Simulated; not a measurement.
Crystal: LaCo5.

```
La Co
1.0
     5.10900    0.00000    0.00000
    -2.55450    4.42452    0.00000
     0.00000    0.00000    3.97000
La Co
1 5
Direct
  0.00000 0.00000 0.00000
  0.00000 0.50000 0.50000
  0.50000 0.50000 0.50000
  0.50000 0.00000 0.50000
  0.66667 0.33333 0.00000
  0.33333 0.66667 0.00000
```

```yaml
Program: an electronic-structure code
Task: single point
Functional: PBEsol
Potentials_or_basis: built-in PAW
Cutoff: "420 eV (not typed: the program's choice for these potentials)"
k_mesh: 6 × 6 × 7
Occupations: fermi-dirac, width 0.05 eV
Spin: collinear spin, ferromagnetic start
Starting_moments: "[0.0, 2.0, 2.0, 2.0, 2.0, 2.0] μB"
```

On this cell: pressure -10.0 GPa; largest force under 0.003 eV/Å; net moment 7.10 μB per cell; site moments La -0.18; Co +1.56, +1.58 μB; band gap on the k mesh none (metal or under the smearing width).

The same run follows on a disturbed copy (atoms moved at random, drawn with an rms of 0.05 Å):

```
CELL_PARAMETERS angstrom
5.10900 0.00000 0.00000
-2.55450 4.42452 0.00000
0.00000 0.00000 3.97000
ATOMIC_POSITIONS crystal
La 0.99893 0.99437 0.00436
Co 0.98407 0.49096 0.49815
Co 0.50036 0.49850 0.49541
Co 0.50654 0.99684 0.51284
Co 0.67126 0.33739 0.99800
Co 0.33681 0.66913 0.00716
```

**Question.** What does the disturbed cell give?

**Answer.** The energy (extrapolated to zero smearing) moves by +4.4 meV/atom; pressure -9.8 GPa; largest force 0.399 eV/Å; net moment 7.10 μB per cell; site moments La -0.17; Co +1.56, +1.57, +1.59 μB; band gap on the k mesh none (metal or under the smearing width).

Forces in eV/Å, atoms in the order of the input:
```
La   0.063  0.182 -0.026
Co   0.374  0.110  0.084
Co  -0.164  0.015  0.152
Co  -0.170 -0.138 -0.205
Co  -0.060 -0.085  0.034
Co  -0.043 -0.084 -0.039
```

Stress tensor (GPa, compression positive):
```
-9.76 -0.03 -0.02
-0.03 -9.67 -0.01
-0.02 -0.01 -9.82
```

Caveats: the PAW data sets come from PBE, with cores solved anew for the run's functional, which leaves a small shift of forces and pressure.

Run times: of two timed runs behind this (PBEsol single point; inputs of 6 atoms), the shorter took 23 s of wall time and the longer 2.6 min, on one thread of Intel Xeon at 2.3 GHz. Launch command: `dft run input.yaml --threads 1 --pin off --max-ram 3584MiB --backend cpu --events-out ev --progress --plain --runs-dir out`. The hosts were shared with other jobs. The program was a development build.
